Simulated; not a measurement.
**BeCo (Pm-3m): spiral at q = 0**

Computed with DFT, PBE, all-electron LAPW, scalar-relativistic.

Command: `dft run input.yaml --threads 2 --pin off --max-ram 5120MiB --backend cpu --events-out ev --progress --plain --runs-dir out`

```yaml
crystal:
  lattice:
    - [2.606, 0.0, 0.0]
    - [0.0, 2.606, 0.0]
    - [0.0, 0.0, 2.606]
  atoms:
    - { symbol: Be, position: [0.0, 0.0, 0.0] }
    - { symbol: Co, position: [0.5, 0.5, 0.5], spin: 0.4, spin_axis: [1.0, 0.0, 0.0] }
magnetization:
  noncollinear: true
  spin_spiral: { q: [0.0, 0.0, 0.0] }
kpoints:
  mp_grid: { grid: [12, 12, 12] }
scf:
  occupations: { method: fermi_dirac, width: 0.05 }
  lower_state_search: "off"
hamiltonian:
  xc: pbe
  pseudopotentials: { kind: all_electron, lapw: { basis_error: 0.0005 } }
output:
  eigenvalues: false
```

Output:

```
settings of this run that can trade accuracy for cost: output.eigenvalues: false. Do not mix this run's numbers with those of runs without the same settings; the input reference describes each key
LAPW: plane waves up to 8.849 Å⁻¹, error target 5.0e-4 eV per atom; small_component_spin mean_spin; Be in spheres of 0.954 Å, 4 of its electrons in bands, Dirac shells []; Co in spheres of 1.303 Å, 17 of its electrons in bands, Dirac shells [] (how accurate: hamiltonian.pseudopotentials.lapw.basis_error, Limitations)
Engine: dft
Pseudopotentials: kind: all_electron
Pseudopotential: Be, LAPW, valence charge 4, lapw/all_electron/scalar/gaussian/Be, Koelling and Harmon's equation, gaussian nucleus
Pseudopotential: Co, LAPW, valence charge 17, lapw/all_electron/scalar/gaussian/Co, Koelling and Harmon's equation, gaussian nucleus
Functional definition: PBE
  parameter kappa = 0.804
  parameter beta = 0.06672455060314922
  exchange = pbe_x(kappa = kappa, mu = beta*pi^2/3)
  correlation = pbe_c(beta = beta)
Crystal: 2 atoms, lattice volume = 17.698 Å³
Basis set: ecut = 298.37173172666803 eV, 203 PW (Γ), exchange–correlation at level 2
Bands: 30, of which v1, the nominal top of the filled ones, is band 21 counted from 1 (20 counted from 0)
Symmetry: 48 space group operations
k-points: 84 of 1728
Spin spiral: q = (0, 0, 0) of the reciprocal vectors; moments are told in the frame that turns with it, a site's in that at the site
Non-local potential: Be, projectors of the file, none
Non-local potential: Co, projectors of the file, none
Initial density: superposition of atomic densities (chi_scale 0.1, normalization cell)
Starting moments: Σ|m| = 0.4 μB on 1 of 2 sites
Initial wavefunctions: plane waves of lowest kinetic energy (no species holds an atomic orbital)
Functional: x = pbe(κ = 0.804, μ = 0.2195149727645171), c = pbe(β = 0.06672455060314922)
iter 1 solved again at ethr=2.98e-5 eV; its pass at ethr=1.00e-1 eV (dr2=6.26e-3 eV) is discarded
SCF iter   1: F=—  HF=-38320.133089 eV  |F-HF|=—  |Δ(HF+E_count)|=         —  Δρ=7.14e-3  dr2=6.47e-3  dr2_m=4.49e-4  ethr=2.98e-5  |M|=3.44e-1 ∫|m|=3.86e-1 μB  β_m=0.30  ⟨swp⟩=3.6  Hψ=20697  notcnv=0
preconditioner: auto → none  [metal: Δε(μ)=0.006 eV  Ē_g=9.809 eV  σ=0.050 eV  W_gap=0.03  n_scr=6 (ndim 8)  ℏωp=29.3 eV  f_vac=0.000  D(μ)=1.98/eV (n_scr^D=26)]
[...]
the basis was enlarged: its passes take 12.4 MiB over the memory plan, 2 of 2 planned eigensolver slots
[...]
SCF iter  11: F=—  HF=-38320.093904 eV  |F-HF|=—  |Δ(HF+E_count)|=   6.80e-7  Δρ=4.20e-5  dr2=2.00e-7  dr2_m=7.15e-8  ethr=1.88e-12 (applied; sched 1.00e-12)  |M|=3.35e-1 ∫|m|=3.93e-1 μB  β_m=0.38  ⟨swp⟩=4.0  Hψ=8145  notcnv=0
iter 12 did not close the SCF: its close was put off for a magnetic moment that had not settled (scf_convergence_deferred on its scf_iter line)
SCF iter  12: F=-38320.093904 eV  HF=-38320.093904 eV  |F-HF|=6.97e-9  |Δ(HF+E_count)|=   7.51e-8  Δρ=4.49e-6  dr2=3.49e-9  dr2_m=1.08e-10  ethr=1.88e-12 (applied; sched 1.00e-12)  |M|=3.36e-1 ∫|m|=3.94e-1 μB  β_m=0.63  ⟨swp⟩=4.0  Hψ=8174  notcnv=0
SCF iter  13: F=-38320.093904 eV  HF=-38320.093904 eV  |F-HF|=8.73e-11  |Δ(HF+E_count)|=   1.42e-9  Δρ=1.73e-6  dr2=6.09e-10  dr2_m=6.00e-11  ethr=1.53e-12 (applied; sched 1.00e-12)  |M|=3.36e-1 ∫|m|=3.94e-1 μB  ⟨swp⟩=2.5  Hψ=6584  notcnv=0
SCF 1 converged in 13 iterations: F = -38320.093904 eV  dr2 = 6.09e-10
SCF converged after 13 iterations
Magnetization: |M| = 0.3359 μB,  M = (+0.3359, +0.0000, +0.0000) μB
Absolute magnetization: 0.3939 μB (∫|m|)
  site 0: m = (-0.0147, -0.0000, +0.0000) μB, |m| = 0.0147 μB  (R = 0.95 Å)
  site 1: m = (+0.3634, +0.0000, +0.0000) μB, |m| = 0.3634 μB  (R = 1.30 Å)
Free energy (F): -38320.093904 eV
Harris-Foulkes:  -38320.093904 eV  (|F-HF|=8.73e-11)
Internal energy: -38320.078498 eV  (E = F + TS)
E sigma→0 (E₀):  -38320.086201 eV
Entropy (-TS):   -0.015406 eV (-7.703 meV/atom)
Fermi energy:    14.869447 eV
--- Per-component energies (eV) ---
  E_band       = -446.477149
  E_kinetic    = 38880.456968
  E_xc         = -1704.539424
  E_electrostatic = -75495.996042  (all electrons and nuclei)
  E_smearing   = -0.015406  (= −TS)
  E_closure    = 0.000000  (closes the sum)
  E_atoms      = -38307.469977  (free atoms, spherical and without spin; not in F)
  Σ components = -38320.093904   (vs F -38320.093904, Δ=0.00e0)
  Basis errors (estimates in eV, not in F): energy 9.3e-5 per atom: plane waves 7.0e-5 (5.0e-5 summed), levels above the bands 4.3e-67, relativity 2.4e-9, radial functions 2.3e-5, core shells 3.2e-10; eigenvalues (radial functions only) 2.4e-6; not estimated: angular momenta, meshes, grids; target (lapw.basis_error) 5.0e-4; muffin-tin radii Be 0.954 Å, Co 1.303 Å
settings of this run that can trade accuracy for cost: output.eigenvalues: false. Do not mix this run's numbers with those of runs without the same settings; the input reference describes each key
```

Site moments (μB): Be1 -0.01, Co2 0.36. Cell moment 0.34 μB in the turning frame.

The runs typed with the search for lower states off end where their start leads. The magnetic state is the one that this cell and start allow. It needn't be the compound's measured order, which may need a larger cell or be absent.

It took 82 s on 2 threads of Arm Neoverse V1 (shared host), peak memory 0.61 GiB.
